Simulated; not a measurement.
Cs2InAgCl6: do energies and stresses tell the same story?

These are results of DFT PBE, scalar-relativistic, plane waves, PAW, not measurements.

Settings: cutoff 420 eV, Γ-centred mesh 6×6×6 on the computed 10-atom cell, Gaussian smearing of 0.02 eV; no spin polarisation.

Relaxed cell: Fm-3m, a = 10.664 Å, b = 10.664 Å, c = 10.664 Å, α = 90.00°, β = 90.00°, γ = 90.00°, 10 atoms in the primitive cell.

Energies at zero smearing and pressures from the stress tensor, at volumes with shape and atoms relaxed:
| V (Å³/atom) | E − E(first) (meV/atom) | P (GPa) |
| --- | --- | --- |
| 26.676 | 0.00 | 4.54 |
| 27.586 | -21.39 | 3.05 |
| 28.495 | -35.08 | 1.82 |
| 29.405 | -42.47 | 0.82 |
| 30.314 | -44.70 | 0.00 |
| 31.223 | -42.76 | -0.66 |
| 32.133 | -37.43 | -1.20 |
| 33.345 | -26.22 | -1.74 |

Q: Check P = −dE/dV between neighbouring volumes, and get the bulk modulus from the pressures alone.

A: With 1 eV/Å³ = 160.2 GPa:
```csv
middle V (Å³/atom),−ΔE/ΔV (GPa),mean P (GPa)
27.131,3.768,3.792
28.040,2.412,2.432
28.950,1.301,1.318
29.859,0.394,0.408
30.769,-0.343,-0.330
31.678,-0.938,-0.930
32.739,-1.481,-1.471
```

The two differ by 0.02 GPa at most. The mean of two end pressures misses the average over a step by about ΔV² P″/12, up to 0.03 GPa here; with that taken off 0.00 GPa remains. Around V = 30.314 Å³/atom, the two neighbours give B = −V ΔP/ΔV = 30.314 × 1.47 / 1.819 = 24.6 GPa, against B0 = 24.4 GPa from the Birch–Murnaghan fit of the energies.

Wall times with 10 atoms in the input, where recorded: PBE relaxation (7 runs), 42 to 57 s each on 2 threads (processor not recorded); PBE cell relaxation, 58 s on 2 threads of Arm Neoverse V1; PBE single point, 90 s on 2 threads of Arm Neoverse V1. Each time covers all that its run computed. Some hosts were shared, so the times are rough. The program was a development build.
